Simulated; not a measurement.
**Two inputs for Ta₇BiO₁₉**

Cell: a COD entry, atoms as given.

Space group P-6c2 (No. 188); a = 6.2198, c = 20.0298 Å, γ = 120.00°.

| site | Wyckoff | site symmetry | x | y | z |
| --- | --- | --- | --- | --- | --- |
| Ta1 | 2c | 3.2 | 0.3333 | 0.6667 | 0.0000 |
| Ta3 | 12l | 1 | 0.0271 | 0.3345 | 0.1561 |
| Bi | 2a | 3.2 | 0.0000 | 0.0000 | 0.0000 |
| O17 | 12l | 1 | 0.4191 | 0.3337 | 0.1535 |
| O29 | 4h | 3.. | 0.3333 | 0.6667 | 0.1672 |
| O33 | 4g | 3.. | 0.0000 | 0.0000 | 0.1341 |
| O37 | 6k | m.. | 0.0412 | 0.2922 | 0.2500 |
| O43 | 12l | 1 | 0.0941 | 0.3818 | 0.0568 |

One atom of each set is listed.

Reference run. Computed with an electronic-structure code: DFT, PBE, plane waves and PAW, scalar-relativistic, 420 eV cutoff, Γ-centred 4×4×1 k-points, Fermi–Dirac smearing 0.02 eV.

(1) The input is changed as follows: `total_charge`: not typed → 1. What happens to V_zz (10²¹ V/m²) and η?

## Answers

(1) 

```tsv
site	V_zz reference	η reference	V_zz changed	η changed
Ta1	0.42	0.00	0.33	0.00
Ta3	30.7	0.27	30.4	0.26
Bi	7.48	0.00	7.09	0.00
O17	2.45	0.64	2.31	0.60
O29	-2.19	0.00	-1.63	0.00
O33	-0.68	0.00	-0.79	0.00
O37	-2.18	0.81	1.49	0.64
O43	-2.01	0.44	-2.26	0.82
```

The largest change of V_zz along a kept axis is on O29, from -2.19 to -1.63. The whole tensor moves most on O37, by 1.01 along its most changed direction. In per cent, |V_zz| changes by -1 on Ta, -5 on Bi, -25 to +13 on O (all sites that start above 2, bar those whose gradient vanishes or changes sign or whose main axis turns by over 40°). Where |V_zz| stays above 0.1 and the axes keep their order, η moves most on O43, from 0.44 to 0.82. On O37 the largest principal value lies along another axis in the second run, so the two V_zz can't be compared directly. The changed cell holds a charge of +1 on a uniform background, so it isn't the neutral crystal. It has an odd number of electrons and no spin polarisation, so the extra carrier is shared by both spins and spread out, where a real one carries spin and can localise. The gap no longer holds the Fermi energy in the changed run, so its gradients also hang on the k-mesh and the smearing. SCF iterations: 9 and 11.

On the reference run: At this cell the PBE pressure is 6 GPa, so with PBE the cell would grow if it were relaxed. The largest force is 0.3 eV/Å, so the atoms aren't at the calculated equilibrium and relaxing them would move these values. Spin–orbit coupling is left out, which by the program's warning shifts gradients at and beside heavy atoms such as Bi by some per cent, and by up to a factor of two. With these PAW files V_zz is typically within 2 to 3 % of all-electron values, but misses above 10 % occur on Ta.

Cost: of two timed runs behind this (inputs of 54 atoms), the shorter took 3 min of wall time and the longer 3.1 min, on one thread of Arm Neoverse V1. Launch command: `dft run input.yaml --threads 1 --pin off --max-ram 3072MiB --backend cpu --events-out ev --progress --plain --runs-dir out`. The hosts were shared with other jobs. The program was a development build.
